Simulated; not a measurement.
## Zr₂AlC: rattling a relaxed structure

It was relaxed at this level from a Materials Project cell.

Method: DFT PBE, scalar-relativistic, plane waves, PAW. Plane waves to 420 eV, a k mesh through Γ of 12×12×4 on the computed 8-atom cell and Gaussian smearing (0.10 eV); no spin polarisation.

The cell below (8 atoms, space group P6_3/mmc (No. 194)) is relaxed within its symmetry.

```
Zr Al C
1.0
     3.32024    0.00000    0.00000
    -1.66012    2.87542    0.00000
     0.00000    0.00000   14.61193
Zr Al C
4 2 2
Direct
  0.33333 0.66667 0.08639
  0.66667 0.33333 0.58639
  0.66667 0.33333 0.91361
  0.33333 0.66667 0.41361
  0.33333 0.66667 0.75000
  0.66667 0.33333 0.25000
  0.00000 0.00000 0.00000
  0.00000 0.00000 0.50000
```

For the test it was strained at random (σ = 1.5 % a component), the atoms were moved at random (σ = 0.05 Å), and all was relaxed again on a coarse 6×6×2 mesh (in the run’s order of axes) with 0.20 eV smearing, with no symmetry imposed.

Task: Is the structure stable against such a distortion?

Result: It returns, within 1 meV/atom of the unmoved cell on that mesh and with the same symmetry when read at 0.1 Å. So it is stable against the distortions that fit this cell and that this random move excites. Modes that don't fit the cell aren't tested.

Wall-clock times with 8 atoms in the input, where recorded: PBE single point, 1.9 s; PBE cell relaxation (2 runs), 34 to 39 s each. They ran on one thread of AMD EPYC 9R45 (Zen 5). Launch command: `dft run input.yaml --threads 1 --pin off --max-ram 2560MiB --backend cpu --events-out ev --progress --plain --runs-dir out`. This isn't a like-for-like benchmark. The hosts were shared, and the program was a development build.
